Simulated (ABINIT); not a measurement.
Crystal: CaCl2.

```
Ca Cl
1.0
     6.40524    0.00000    0.00000
     0.00000    6.40524    0.00000
     0.00000    0.00000    4.18433
Ca Cl
2 4
Direct
  0.00000 0.00000 0.00000
  0.50000 0.50000 0.50000
  0.19680 0.80320 0.50000
  0.30320 0.30320 0.00000
  0.80320 0.19680 0.50000
  0.69680 0.69680 0.00000
```

The cell comes from a database or a generator and needn't be the stable form of this composition.

Base run:

| Property | Result |
| --- | --- |
| Program | ABINIT 10.8.3 (patched build) |
| Functional | PBEsol |
| Potentials or basis | JTH PAW PBE v2.0 |
| Cutoff | 680 eV |
| k mesh | 4 × 4 × 7 |
| Occupations | fermi-dirac, width 0.05 eV |
| Spin | no spin polarisation |

Its results: band gap on the k mesh 5.24 eV, direct; pressure -1.1 GPa; largest force 0.048 eV/Å.

Task: The run is repeated on the same cell with these changes: functional from PBEsol to LDA; potentials or basis from JTH PAW PBE v2.0 to JTH PAW LDA v2.0. What comes out?

Result: Band gap on the k mesh 5.05 eV, direct; pressure -2.8 GPa; largest force 0.076 eV/Å.

Caveats: the PAW data sets were made with another functional, which shifts forces and pressure a little (some runs).

Wall time of the runs with 6 atoms in the input: LDA band structure, 9.9 min; PBEsol band structure, 10 min. They ran on one thread of Arm Neoverse V2. Launch command: `abinit run.abi > log 2>&1`. Each time covers all that its run computed. The hosts were shared with other jobs.
